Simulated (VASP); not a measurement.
# SrBi3 (Pm-3m) in VASP: single point with PBE

Aim: the single point of SrBi3 with PBE.

Program: VASP 6.6.1. These are calculated values, not measurements. Logs are shortened: lines on timing, memory, paths and dates and some standing lists are left out, and cuts for length are marked.

## Step 1: Starting point

It takes space group Pm-3m (No. 221, cubic). The conventional cell has a = 5.077 Å, b = 5.077 Å, c = 5.077 Å, α = 90.00°, β = 90.00°, γ = 90.00°. Sr (site symmetry m-3m) is surrounded by 12 Bi at 3.59 Å. Around Bi (site symmetry 4/mmm) lie 4 Sr at 3.59 Å and 8 Bi at 3.59 Å.

The cell is a database's computed one.

## Step 2: Single point, PBE

Contents of INCAR:

```
PREC = Accurate
ENCUT = 520
EDIFF = 1E-6
ISMEAR = 0
SIGMA = 0.1
LREAL = False
LASPH = True
NELM = 100
ALGO = Fast
ISIF = 2
LWAVE = False
LCHARG = False
GGA = PE
NBANDS = 36
```

Contents of KPOINTS:

```
Automatic mesh
0
Gamma
  10 10 10
```

Contents of POSCAR:

```
SrBi3
1.0
    5.0772835031      0.0000000000      0.0000000000
    0.0000000000      5.0772835031      0.0000000000
    0.0000000000      0.0000000000      5.0772835031
Sr Bi
1 3
Direct
    0.0000000000      0.0000000000      0.0000000000
    0.5000000000      0.5000000000      0.0000000000
    0.5000000000      0.0000000000      0.5000000000
    0.0000000000      0.5000000000      0.5000000000
```

Potentials or basis: VASP PAW PBE potentials, release 64 (Sr_sv, Bi_d).

The run is started by

```bash
cat potpaw_PBE.64/Sr_sv/POTCAR potpaw_PBE.64/Bi_d/POTCAR > POTCAR
mpirun -np 1 vasp_std > vasp.out
```

OUTCAR:

```text
PREC = Accurate
   ENCUT = 520
   EDIFF = 1E-6
   ISMEAR = 0
   LREAL = False
   LASPH = True
   NELM = 100
   ISIF = 2
   GGA = PE

 ion  position               nearest neighbor table
   1  0.000  0.000  0.000-   2 3.59   3 3.59   4 3.59   3 3.59   4 3.59   2 3.59   4 3.59   4 3.59
                             2 3.59   3 3.59   3 3.59   2 3.59
   2  0.500  0.500  0.000-   1 3.59   3 3.59   4 3.59   3 3.59   4 3.59   1 3.59   3 3.59   3 3.59
                             1 3.59   4 3.59   4 3.59   1 3.59
   3  0.500  0.000  0.500-   1 3.59   2 3.59   4 3.59   1 3.59   2 3.59   2 3.59   4 3.59   2 3.59
                             1 3.59   4 3.59   1 3.59   4 3.59
   4  0.000  0.500  0.500-   1 3.59   2 3.59   3 3.59   1 3.59   2 3.59   1 3.59   3 3.59   1 3.59
                             2 3.59   3 3.59   2 3.59   3 3.59

  LATTYP: Found a simple cubic cell.
 ALAT       =     5.0772835031

  Lattice vectors:

 A1 = (   5.0772835031,   0.0000000000,   0.0000000000)
 A2 = (   0.0000000000,   5.0772835031,   0.0000000000)
 A3 = (   0.0000000000,   0.0000000000,   5.0772835031)

Analysis of symmetry for initial positions (statically):
=====================================================================
 Subroutine PRICEL returns:
 Original cell was already a primitive cell.

 Routine SETGRP: Setting up the symmetry group for a
 simple cubic supercell.

 Subroutine GETGRP returns: Found 48 space group operations
 (whereof 48 operations were pure point group operations)
 out of a pool of 48 trial point group operations.

The static configuration has the point symmetry O_h .

Analysis of symmetry for dynamics (positions and initial velocities):
=====================================================================
 Subroutine PRICEL returns:
 Original cell was already a primitive cell.

 Routine SETGRP: Setting up the symmetry group for a
 simple cubic supercell.

 Subroutine GETGRP returns: Found 48 space group operations
 (whereof 48 operations were pure point group operations)
 out of a pool of 48 trial point group operations.

The dynamic configuration has the point symmetry O_h .

 Subroutine INISYM returns: Found 48 space group operations
 (whereof 48 operations are pure point group operations),
 and found     1 'primitive' translations

----------------------------------------------------------------------------------------

                                     Primitive cell

  volume of cell :     130.8863
[... 94 lines left out ...]
   LREAL  =      F    real-space projection
   EDIFFG = 0.1E-04   stopping-criterion for IOM
   NSW    =      0    number of steps for IOM
   IBRION =     -1    ionic relax: 0-MD 1-quasi-New 2-CG
   NFREE  =      0    steps in history (QN), initial steepest desc. (CG)
   ISIF   =      2    stress and relaxation
   ISYM   =      2    0-nonsym 1-usesym 2-fastsym
   POTIM  = 0.5000    time-step for ionic-motion
   TEBEG  =    0.0;   TEEND  =   0.0 temperature during run
   PSTRESS=    0.0 pullay stress
   NELECT =      55.0000    total number of electrons
   NUPDOWN=      -1.0000    fix difference up-down
   EMIN   =  10.00;   EMAX   =-10.00  energy-range for DOS
   EFERMI =   0.00;   METHOD = LEGACY
   ISMEAR =     0;   SIGMA  =   0.10  broadening in eV -4-tet -1-fermi 0-gaus
   EFERMI_NEDOS =   21; number of points for ismear=-14 and -15
   IALGO  =     68    algorithm
   IMIX   =      4    mixing-type and parameters
     AMIX     =   0.40;   BMIX     =  1.00
     AMIX_MAG =   1.60;   BMIX_MAG =  1.00
  volume/ion in A,a.u.               =      32.72       220.82
  Fermi-wavevector in a.u.,A,eV,Ry     =   1.226208  2.317198 20.457546  1.503587
  Thomas-Fermi vector in A             =   2.361218
   LORBIT       =      0    0 simple, 1 ext, 2 COOP (PROOUT), +10 PAW based schemes
   GGA     = PE    functional components
   LHFCALC =     F    Hartree Fock is set to
   AEXX    =    0.0000 exact exchange contribution
   IVDW    =     0    specifies the selected vdW correction
   LEPSILON=     F    determine dielectric tensor
   LRPA    =     F    only Hartree local field effects (RPA)
 non-spin polarized calculation
 RMM-DIIS sequential band-by-band and
 Gauss-broadening in eV      SIGMA  =   0.10
  energy-cutoff  :      520.00
  volume of cell :      130.89
 maximum number of plane-waves:      3575
 NGX is ok and might be reduce to    40
   NGX = 19   NGY = 19   NGZ = 19

 number of electron      55.0000028 magnetization

 Free energy of the ion-electron system (eV)
  ---------------------------------------------------
  ext. energy  EPLUGINS =         0.00000000
  ---------------------------------------------------
  free energy    TOTEN  =       -15.10236286 eV

  energy without entropy =      -15.09479112  energy(sigma->0) =      -15.09857699

 E-fermi :   6.2578     XC(G=0):  -9.7805

 val. band max:        6.1886027343   @ k =   0.4000   0.1000   0.1000
 cond. band min:       6.2907954246   @ k =   0.3000   0.3000   0.3000
 fundamental gap:      0.1021926903
 Fermi energy:         6.2578338868

 k-point     1 :       0.0000    0.0000    0.0000
  band No.  band energies     occupation
      1     -29.4327      2.00000
      2     -16.4855      2.00000
      3     -16.4809      2.00000
      4     -16.4809      2.00000
      5     -16.4809      2.00000
      6     -16.3862      2.00000
[... 925 lines left out ...]
     35      10.2461      0.00000
     36      11.3433      0.00000

 [... further k-points ...]

------------------------ aborting loop because EDIFF is reached ----------------------------------------

  FORCE on cell =-STRESS in cart. coord.  units (eV):
  Direction    XX          YY          ZZ          XY          YZ          ZX
  --------------------------------------------------------------------------------------
  -------------------------------------------------------------------------------------
  Total       -0.0134587     -0.0134587     -0.0134587      0.0000000     -0.0000000      0.0000000
  in kB       -0.1647483     -0.1647483     -0.1647483      0.0000000     -0.0000000      0.0000000
  external PRESSURE =      -0.1647483 kB  Pullay stress =       0.0000000 kB

 VOLUME and BASIS-vectors are now :
 -----------------------------------------------------------------------------
  energy-cutoff  :      520.00
  volume of cell :      130.89
      direct lattice vectors                 reciprocal lattice vectors
     5.077283503  0.000000000  0.000000000     0.196955714  0.000000000  0.000000000
     0.000000000  5.077283503  0.000000000     0.000000000  0.196955714  0.000000000
     0.000000000  0.000000000  5.077283503     0.000000000  0.000000000  0.196955714

 POSITION                                       TOTAL-FORCE (eV/Angst)
 -----------------------------------------------------------------------------------
      0.00000      0.00000      0.00000         0.000000      0.000000      0.000000
      2.53864      2.53864      0.00000         0.000000      0.000000      0.000000
      2.53864      0.00000      2.53864         0.000000      0.000000      0.000000
      0.00000      2.53864      2.53864         0.000000      0.000000      0.000000
 -----------------------------------------------------------------------------------
    total drift:                               -0.000000     -0.000000     -0.000000

  FREE ENERGIE OF THE ION-ELECTRON SYSTEM (eV)
  ---------------------------------------------------
  free  energy   TOTEN  =       -15.1023628598 eV

  energy  without entropy=      -15.0947911224  energy(sigma->0) =      -15.09857699
```

Wall time 7.3 min (1 thread of Intel Xeon Platinum 8259CL at 2.50GHz (Skylake/Cascade Lake), shared host); peak memory 0.39 GiB.

Results:

```
Free energy            : -15.1024 eV
Pressure               : 0.0 GPa
Band gap on the k mesh : none (metal or under the smearing width)
```

Caveat: spin-orbit coupling is left out, which moves the levels of the heavy elements.
